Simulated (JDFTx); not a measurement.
# TiTeSe (P3m1) in JDFTx: reference runs

How does TiTeSe come out in PBEsol? The cell is run as given and disturbed.

Everything below comes from runs of JDFTx 1.7.0 (patched build). Logs are shortened: lines on timing, memory, paths and dates and some standing lists are left out, and cuts for length are marked. The log counts tension as positive stress, the text compression.

## (1) The crystal as given

It takes space group P3m1 (No. 156, trigonal). The conventional cell has a = 3.685 Å, b = 3.685 Å, c = 6.635 Å, α = 90.00°, β = 90.00°, γ = 120.00°. Te (site symmetry 3m) has 3 Ti at 2.79 Å as nearest neighbours. Se (site symmetry 3m) has 3 Ti at 2.54 Å as nearest neighbours. Ti (site symmetry 3m) has 3 Se at 2.54 Å and 3 Te at 2.79 Å as nearest neighbours.

The cell comes from a database or a generator and needn't be the stable form of this composition.

## (2) Single point, PBEsol

TiTeSe.in

```
lattice \
    6.9638824871    -3.4819412436     0.0000000000 \
    0.0000000000     6.0308991428     0.0000000000 \
    0.0000000000     0.0000000000    12.5378615485
coords-type Lattice
ion Te     0.6666666667     0.3333333333     0.2516679400 1
ion Se     0.3333333333     0.6666666667     0.7696176800 1
ion Ti     0.0000000000     0.0000000000     0.9787153900 1

ion-species pseudo/Te.upf
ion-species pseudo/Se.upf
ion-species pseudo/Ti.upf
elec-cutoff 43 344
elec-ex-corr gga-PBEsol
kpoint-folding 8 8 4
elec-smearing Fermi 0.0018374661
elec-n-bands 30
electronic-SCF nIterations 100 energyDiffThreshold 1e-09
electronic-minimize nIterations 30 energyDiffThreshold 1e-7
converge-empty-states yes
forces-output-coords Cartesian

dump-name run.$VAR
dump End Ecomponents EigStats BandEigs Kpoints Forces Stress ElecDensity Dtot KEdensity
```

Potentials or basis: PseudoDojo-SR-PBEsol-0.4.1-standard with smoothed tails.

The run is started by

```sh
$ jdftx -c 1 -i TiTeSe.in -o TiTeSe.out
```

The program printed:

```text
*************** JDFTx 1.7.0 (patched build) ***************

Input parsed successfully to the following command list (including defaults):
[... the input with its defaults ...]

---------- Setting up symmetries ----------

Found 24 point-group symmetries of the bravais lattice
Found 6 space-group symmetries with basis
Applied RMS atom displacement 3.28281e-10 bohrs to make symmetries exact.

---------- Initializing the Grid ----------
R =
[      6.96388     -3.48194            0  ]
[            0       6.0309            0  ]
[            0            0      12.5379  ]
unit cell volume = 526.571
G =
[   0.902253   0.520916         -0  ]
[          0    1.04183          0  ]
[          0         -0   0.501137  ]
Minimum fftbox size, Smin = [  60  60  108  ]
Chosen fftbox size, S = [  60  60  108  ]

---------- Initializing tighter grid for wavefunction operations ----------
R =
[      6.96388     -3.48194            0  ]
[            0       6.0309            0  ]
[            0            0      12.5379  ]
unit cell volume = 526.571
G =
[   0.902253   0.520916         -0  ]
[          0    1.04183          0  ]
[          0         -0   0.501137  ]
Minimum fftbox size, Smin = [  44  44  76  ]
Chosen fftbox size, S = [  48  48  80  ]

---------- Exchange Correlation functional ----------
Initalized PBEsol GGA exchange.
Initalized PBEsol GGA correlation.

---------- Setting up pseudopotentials ----------
Width of ionic core gaussian charges (only for fluid interactions / plotting) set to 0

Reading pseudopotential file 'pseudo/Te.upf':
  'Te' pseudopotential, 'PBESOL' functional
  Generated using ONCVPSP code by D. R. Hamann
  16 valence electrons, 3 orbitals, 6 projectors, 1001 radial grid points, with lMax = 2
    4D    l: 2   occupation: 10.0   eigenvalue: -1.528329
    5S    l: 0   occupation:  2.0   eigenvalue: -0.556831
    5P    l: 1   occupation:  4.0   eigenvalue: -0.219319
  Core radius for overlap checks: 2.04 bohrs.

Reading pseudopotential file 'pseudo/Se.upf':
  'Se' pseudopotential, 'PBESOL' functional
  Generated using ONCVPSP code by D. R. Hamann
  16 valence electrons, 3 orbitals, 6 projectors, 1001 radial grid points, with lMax = 2
    3D    l: 2   occupation: 10.0   eigenvalue: -1.952113
    4S    l: 0   occupation:  2.0   eigenvalue: -0.635470
    4P    l: 1   occupation:  4.0   eigenvalue: -0.239251
  Core radius for overlap checks: 1.83 bohrs.

Reading pseudopotential file 'pseudo/Ti.upf':
  'Ti' pseudopotential, 'PBESOL' functional
  Generated using ONCVPSP code by D. R. Hamann
  12 valence electrons, 4 orbitals, 6 projectors, 1001 radial grid points, with lMax = 2
    3S    l: 0   occupation:  2.0   eigenvalue: -2.295026
    3P    l: 1   occupation:  6.0   eigenvalue: -1.424955
    3D    l: 2   occupation:  2.0   eigenvalue: -0.157121
    4S    l: 0   occupation:  2.0   eigenvalue: -0.164537
  Core radius for overlap checks: 1.61 bohrs.

Initialized 3 species with 3 total atoms.

Folded 1 k-points by 8x8x4 to 256 k-points.

---------- Setting up k-points, bands, fillings ----------
Adding inversion symmetry to k-mesh for non-inversion-symmetric unit cell.
Reduced to 35 k-points under symmetry.
Computing the number of bands and number of electrons
Calculating initial fillings.
nElectrons:  44.000000   nBands: 30   nStates: 35

----- Setting up reduced wavefunction bases (one per k-point) -----
average nbasis = 7094.035 , ideal nbasis = 7091.754

---------- Setting up ewald sum ----------
Optimum gaussian width for ewald sums = 2.682515 bohr.
Real space sum over 1521 unit cells with max indices [  6  6  4  ]
Reciprocal space sum over 2299 terms with max indices [  5  5  9  ]

---------- Allocating electronic variables ----------
Initializing wave functions:  linear combination of atomic orbitals
Note: number of bands (30) exceeds available atomic orbitals (28)
Te pseudo-atom occupations:   s ( 2 )  p ( 4 )  d ( 10 )
Se pseudo-atom occupations:   s ( 2 )  p ( 4 )  d ( 10 )
Ti pseudo-atom occupations:   s ( 2 2 )  p ( 6 )  d ( 2 )
	FillingsUpdate:  mu: +0.285820327  nElectrons: 44.000000
LCAOMinimize: Iter:   0  F: -263.0051170812513419  |grad|_K:  3.325e-03  alpha:  1.000e+00
	FillingsUpdate:  mu: +0.313235245  nElectrons: 44.000000
LCAOMinimize: Iter:   1  F: -263.0178452460798439  |grad|_K:  2.246e-03  alpha:  4.307e-02  linmin: -2.560e-01  cgtest:  9.587e-01
LCAOMinimize: Encountered beta<0, resetting CG.
[... 18 lines of inner loops ...]
LCAOMinimize: Iter:   9  F: -263.0311067581916973  |grad|_K:  2.726e-06  alpha:  2.777e-01  linmin: -2.550e-06  cgtest: -5.850e-03
	FillingsUpdate:  mu: +0.352434500  nElectrons: 44.000000
LCAOMinimize: Iter:  10  F: -263.0311067725117482  |grad|_K:  8.696e-07  alpha:  1.224e-01  linmin:  8.512e-05  cgtest: -7.107e-04
LCAOMinimize: Converged (|Delta F|<1.000000e-06 for 2 iters).

-------- Electronic minimization -----------
Will mix electronic density at each iteration.
	FillingsUpdate:  mu: +0.352434500  nElectrons: 44.000000
	FillingsUpdate:  mu: +0.339552742  nElectrons: 44.000000
SCF: Cycle:  0   F: -263.055131256540335   dF: -2.402e-02   |Residual|: 1.340e-01   |deigs|: 7.132e-02
	FillingsUpdate:  mu: +0.335522778  nElectrons: 44.000000
SCF: Cycle:  1   F: -263.119080473351573   dF: -6.395e-02   |Residual|: 6.015e-02   |deigs|: 1.280e-02
	FillingsUpdate:  mu: +0.333580494  nElectrons: 44.000000
SCF: Cycle:  2   F: -263.134134743159223   dF: -1.505e-02   |Residual|: 2.198e-02   |deigs|: 7.136e-03
	FillingsUpdate:  mu: +0.337696338  nElectrons: 44.000000
SCF: Cycle:  3   F: -263.134335144310739   dF: -2.004e-04   |Residual|: 1.913e-02   |deigs|: 3.621e-03
	FillingsUpdate:  mu: +0.336078838  nElectrons: 44.000000
SCF: Cycle:  4   F: -263.135176805213177   dF: -8.417e-04   |Residual|: 5.015e-03   |deigs|: 2.186e-03
	FillingsUpdate:  mu: +0.336645821  nElectrons: 44.000000
SCF: Cycle:  5   F: -263.135279257488435   dF: -1.025e-04   |Residual|: 2.320e-03   |deigs|: 4.804e-04
	FillingsUpdate:  mu: +0.337029624  nElectrons: 44.000000
SCF: Cycle:  6   F: -263.135283765850943   dF: -4.508e-06   |Residual|: 7.596e-04   |deigs|: 4.846e-04
	FillingsUpdate:  mu: +0.337085141  nElectrons: 44.000000
SCF: Cycle:  7   F: -263.135284580732900   dF: -8.149e-07   |Residual|: 2.500e-04   |deigs|: 6.740e-05
	FillingsUpdate:  mu: +0.337066969  nElectrons: 44.000000
SCF: Cycle:  8   F: -263.135284710144674   dF: -1.294e-07   |Residual|: 1.216e-04   |deigs|: 4.012e-05
	FillingsUpdate:  mu: +0.337076407  nElectrons: 44.000000
SCF: Cycle:  9   F: -263.135284750177163   dF: -4.003e-08   |Residual|: 4.136e-05   |deigs|: 2.014e-05
	FillingsUpdate:  mu: +0.337077057  nElectrons: 44.000000
SCF: Cycle: 10   F: -263.135284762167601   dF: -1.199e-08   |Residual|: 1.537e-05   |deigs|: 9.446e-06
	FillingsUpdate:  mu: +0.337077076  nElectrons: 44.000000
SCF: Cycle: 11   F: -263.135284766284144   dF: -4.117e-09   |Residual|: 5.422e-06   |deigs|: 3.808e-05
	FillingsUpdate:  mu: +0.337077026  nElectrons: 44.000000
SCF: Cycle: 12   F: -263.135284767673738   dF: -1.390e-09   |Residual|: 2.414e-06   |deigs|: 3.629e-05
	FillingsUpdate:  mu: +0.337076941  nElectrons: 44.000000
SCF: Cycle: 13   F: -263.135284768173449   dF: -4.997e-10   |Residual|: 1.230e-06   |deigs|: 1.144e-05
	FillingsUpdate:  mu: +0.337076936  nElectrons: 44.000000
SCF: Cycle: 14   F: -263.135284768361771   dF: -1.883e-10   |Residual|: 6.137e-07   |deigs|: 2.060e-05
SCF: Converged (|Delta E|<1.000000e-09 for 2 iters).

Setting wave functions to eigenvectors of Hamiltonian
Converging empty states (this may take a while): |deigs|: 6.916e-05

# Stress tensor in Cartesian coordinates [Eh/a0^3]:
[  0.000108506            0            0  ]
[            0  0.000108506            0  ]
[            0            0  4.89911e-05  ]

# Ionic positions in lattice coordinates:
ion Te   0.666666666666667   0.333333333333333   0.251667940000000 1
ion Se   0.333333333333333   0.666666666666667   0.769617680000000 1
ion Ti   0.000000000000000  -0.000000000000000   0.978715390000000 1

# Forces in Cartesian coordinates:
force Te   0.000000000000000   0.000000000000000   0.000037267613423 1
force Se   0.000000000000000  -0.000000000000000   0.002094615479603 1
force Ti   0.000000000000000   0.000000000000000  -0.002124752589849 1

# Energy components:
   Eewald =     -154.0177279155506369
       EH =       85.2638293857201717
     Eloc =     -236.3914022266366146
      Enl =      -81.6201310615001319
      Exc =      -56.9855222642538877
 Exc_core =       22.0554337006740333
       KE =      158.5605821447793460
-------------------------------------
     Etot =     -263.1349382367676526
       TS =        0.0003465315941343
-------------------------------------
        F =     -263.1352847683617711

IonicMinimize: Iter:   0  F: -263.135284768361771  |grad|_K:  9.946e-04
IonicMinimize: None of the convergence criteria satisfied after 0 iterations.

#--- Lowdin population analysis ---
# oxidation-state Te -0.140
# oxidation-state Se -0.316
# oxidation-state Ti +0.622

Dumping 'run.eigStats' ...
	eMin: -1.771740 at state 0 ( [ +0.000000 +0.000000 +0.000000 ] spin 0 )
	HOMO: +0.334686 at state 17 ( [ +0.000000 +0.500000 +0.500000 ] spin 0 )
	mu  : +0.337077
	LUMO: +0.337946 at state 13 ( [ +0.000000 +0.375000 +0.500000 ] spin 0 )
	eMax: +0.646934 at state 0 ( [ +0.000000 +0.000000 +0.000000 ] spin 0 )
	HOMO-LUMO gap: +0.003260
	Optical gap  : +0.023172 at state 6 ( [ +0.000000 +0.125000 -0.250000 ] spin 0 )
Done!
```

It took 5.7 min on 1 thread of Intel Xeon Platinum 8488C (Sapphire Rapids), shared host; peak memory 0.39 GiB.

Results:

```yaml
Free_energy: -7160.2759 eV
Pressure: -2.6 GPa
Largest_force: 0.109 eV/Å
Band_gap_on_the_k_mesh: none (metal or under the smearing width)
Loewdin_charges: Te -0.14; Se -0.32; Ti +0.62 e
```

Forces on the atoms (eV/Å):
```
Te   0.000  0.000  0.002
Se   0.000  0.000  0.108
Ti   0.000  0.000 -0.109
```

Caveat: the atomic charges don't sum to the cell's charge; this functional lacks dispersion, which binds the layers, so the pressure and a relaxed spacing across them are unreliable. Spin-orbit coupling is left out, which matters for the levels of Te.

## (3) Single point, PBEsol (atoms moved at random, drawn with an rms of 0.05 Å)

Changes to TiTeSe.in since step 2:

```diff
@@ -5,5 +5,5 @@
 coords-type Lattice
-ion Te     0.6666666667     0.3333333333     0.2516679400 1
-ion Se     0.3333333333     0.6666666667     0.7696176800 1
-ion Ti     0.0000000000     0.0000000000     0.9787153900 1
+ion Te     0.6746160000     0.3390680000     0.2481170000 1
+ion Se     0.3235680000     0.6433960000     0.7625620000 1
+ion Ti     0.0171590000    -0.0004540000     0.9824150000 1
 
@@ -23,2 +23,2 @@
 dump-name run.$VAR
-dump End Ecomponents EigStats BandEigs Kpoints Forces Stress ElecDensity Dtot KEdensity
+dump End Ecomponents EigStats BandEigs Kpoints Forces Stress
```

Potentials or basis: PseudoDojo-SR-PBEsol-0.4.1-standard with smoothed tails.

The run is started by

```sh
$ jdftx -c 1 -i TiTeSe.in -o TiTeSe.out
```

The program printed:

```text
*************** JDFTx 1.7.0 (patched build) ***************

Input parsed successfully to the following command list (including defaults):
[... the input with its defaults ...]

---------- Setting up symmetries ----------

Found 24 point-group symmetries of the bravais lattice
Found 1 space-group symmetries with basis
Applied RMS atom displacement 0 bohrs to make symmetries exact.

---------- Initializing the Grid ----------
R =
[      6.96388     -3.48194            0  ]
[            0       6.0309            0  ]
[            0            0      12.5379  ]
unit cell volume = 526.571
G =
[   0.902253   0.520916         -0  ]
[          0    1.04183          0  ]
[          0         -0   0.501137  ]
Minimum fftbox size, Smin = [  60  60  108  ]
Chosen fftbox size, S = [  60  60  108  ]

---------- Initializing tighter grid for wavefunction operations ----------
R =
[      6.96388     -3.48194            0  ]
[            0       6.0309            0  ]
[            0            0      12.5379  ]
unit cell volume = 526.571
G =
[   0.902253   0.520916         -0  ]
[          0    1.04183          0  ]
[          0         -0   0.501137  ]
Minimum fftbox size, Smin = [  44  44  76  ]
Chosen fftbox size, S = [  48  48  80  ]

---------- Exchange Correlation functional ----------
Initalized PBEsol GGA exchange.
Initalized PBEsol GGA correlation.

---------- Setting up pseudopotentials ----------
Width of ionic core gaussian charges (only for fluid interactions / plotting) set to 0

Reading pseudopotential file 'pseudo/Te.upf':
  'Te' pseudopotential, 'PBESOL' functional
  Generated using ONCVPSP code by D. R. Hamann
  16 valence electrons, 3 orbitals, 6 projectors, 1001 radial grid points, with lMax = 2
    4D    l: 2   occupation: 10.0   eigenvalue: -1.528329
    5S    l: 0   occupation:  2.0   eigenvalue: -0.556831
    5P    l: 1   occupation:  4.0   eigenvalue: -0.219319
  Core radius for overlap checks: 2.04 bohrs.

Reading pseudopotential file 'pseudo/Se.upf':
[... 52 lines left out ...]
LCAOMinimize: Converged (|Delta F|<1.000000e-06 for 2 iters).

-------- Electronic minimization -----------
Will mix electronic density at each iteration.
	FillingsUpdate:  mu: +0.349839884  nElectrons: 44.000000
	FillingsUpdate:  mu: +0.337680493  nElectrons: 44.000000
SCF: Cycle:  0   F: -263.053265214609382   dF: -2.402e-02   |Residual|: 1.340e-01   |deigs|: 6.971e-02
	FillingsUpdate:  mu: +0.333467705  nElectrons: 44.000000
SCF: Cycle:  1   F: -263.118184781104560   dF: -6.492e-02   |Residual|: 6.093e-02   |deigs|: 1.315e-02
	FillingsUpdate:  mu: +0.330541966  nElectrons: 44.000000
SCF: Cycle:  2   F: -263.131420597183023   dF: -1.324e-02   |Residual|: 2.644e-02   |deigs|: 7.645e-03
	FillingsUpdate:  mu: +0.334852909  nElectrons: 44.000000
SCF: Cycle:  3   F: -263.132801421958504   dF: -1.381e-03   |Residual|: 1.935e-02   |deigs|: 4.032e-03
	FillingsUpdate:  mu: +0.333828157  nElectrons: 44.000000
SCF: Cycle:  4   F: -263.133528028827186   dF: -7.266e-04   |Residual|: 4.758e-03   |deigs|: 2.118e-03
	FillingsUpdate:  mu: +0.334206101  nElectrons: 44.000000
SCF: Cycle:  5   F: -263.133609127519264   dF: -8.110e-05   |Residual|: 2.622e-03   |deigs|: 3.789e-04
	FillingsUpdate:  mu: +0.334659423  nElectrons: 44.000000
SCF: Cycle:  6   F: -263.133616359682378   dF: -7.232e-06   |Residual|: 8.722e-04   |deigs|: 5.548e-04
	FillingsUpdate:  mu: +0.334682268  nElectrons: 44.000000
SCF: Cycle:  7   F: -263.133617409023543   dF: -1.049e-06   |Residual|: 2.864e-04   |deigs|: 5.725e-05
	FillingsUpdate:  mu: +0.334671364  nElectrons: 44.000000
SCF: Cycle:  8   F: -263.133617560480502   dF: -1.515e-07   |Residual|: 1.220e-04   |deigs|: 3.824e-05
	FillingsUpdate:  mu: +0.334678516  nElectrons: 44.000000
SCF: Cycle:  9   F: -263.133617599736851   dF: -3.926e-08   |Residual|: 4.866e-05   |deigs|: 2.137e-05
	FillingsUpdate:  mu: +0.334679546  nElectrons: 44.000000
SCF: Cycle: 10   F: -263.133617613299862   dF: -1.356e-08   |Residual|: 1.547e-05   |deigs|: 1.013e-05
	FillingsUpdate:  mu: +0.334680282  nElectrons: 44.000000
SCF: Cycle: 11   F: -263.133617617053176   dF: -3.753e-09   |Residual|: 4.838e-06   |deigs|: 1.001e-05
	FillingsUpdate:  mu: +0.334680042  nElectrons: 44.000000
SCF: Cycle: 12   F: -263.133617618555490   dF: -1.502e-09   |Residual|: 3.185e-06   |deigs|: 1.000e-05
	FillingsUpdate:  mu: +0.334679919  nElectrons: 44.000000
SCF: Cycle: 13   F: -263.133617619048493   dF: -4.930e-10   |Residual|: 1.386e-06   |deigs|: 8.130e-06
	FillingsUpdate:  mu: +0.334679849  nElectrons: 44.000000
SCF: Cycle: 14   F: -263.133617619230108   dF: -1.816e-10   |Residual|: 8.707e-07   |deigs|: 6.144e-06
SCF: Converged (|Delta E|<1.000000e-09 for 2 iters).

Setting wave functions to eigenvectors of Hamiltonian
Converging empty states (this may take a while): |deigs|: 6.935e-05

# Stress tensor in Cartesian coordinates [Eh/a0^3]:
[  0.000130037  2.70227e-07   2.8772e-06  ]
[  2.70227e-07  0.000104307  4.55058e-05  ]
[   2.8772e-06  4.55058e-05  5.33292e-05  ]

# Ionic positions in lattice coordinates:
ion Te   0.674616000000000   0.339068000000000   0.248117000000000 1
ion Se   0.323568000000000   0.643396000000000   0.762562000000000 1
ion Ti   0.017159000000000  -0.000454000000000   0.982415000000000 1

# Forces in Cartesian coordinates:
force Te   0.001204772857028  -0.002980504803206   0.005668751218765 1
force Se   0.002126465733262   0.005433222255096   0.008915390482246 1
force Ti  -0.003331836931096  -0.002450987373191  -0.014590911121314 1

# Energy components:
   Eewald =     -154.6709990837989892
       EH =       84.6129789779307373
     Eloc =     -235.0761232388596795
      Enl =      -81.6191334471314462
      Exc =      -56.9799145727552130
 Exc_core =       22.0554334001856418
       KE =      158.5444892823757925
-------------------------------------
     Etot =     -263.1332686820531990
       TS =        0.0003489371769275
-------------------------------------
        F =     -263.1336176192301082

IonicMinimize: Iter:   0  F: -263.133617619230108  |grad|_K:  6.549e-03
IonicMinimize: None of the convergence criteria satisfied after 0 iterations.

#--- Lowdin population analysis ---
# oxidation-state Te -0.134
# oxidation-state Se -0.324
# oxidation-state Ti +0.626

Dumping 'run.eigStats' ...
	eMin: -1.773154 at state 0 ( [ +0.000000 +0.000000 +0.000000 ] spin 0 )
	HOMO: +0.334436 at state 16 ( [ +0.000000 +0.500000 +0.250000 ] spin 0 )
	mu  : +0.334680
	LUMO: +0.335026 at state 105 ( [ +0.375000 -0.375000 -0.250000 ] spin 0 )
	eMax: +0.644981 at state 2 ( [ +0.000000 +0.000000 +0.500000 ] spin 0 )
	HOMO-LUMO gap: +0.000589
	Optical gap  : +0.020144 at state 3 ( [ +0.000000 +0.125000 +0.000000 ] spin 0 )
Done!
```

Run time: 21 min. Hardware: 1 thread of Intel Xeon Platinum 8488C (Sapphire Rapids), shared host; peak memory 1.3 GiB.

Results:

```
Free energy            : -7160.2305 eV
Pressure               : -2.8 GPa
Largest force          : 0.780 eV/Å
Band gap on the k mesh : none (metal or under the smearing width)
Loewdin charges        : Te -0.13; Se -0.32; Ti +0.63 e
```

Forces in eV/Å, atoms in the order of the input:
```
Te   0.062 -0.153  0.291
Se   0.109  0.279  0.458
Ti  -0.171 -0.126 -0.750
```

Caveat: the atomic charges don't sum to the cell's charge.
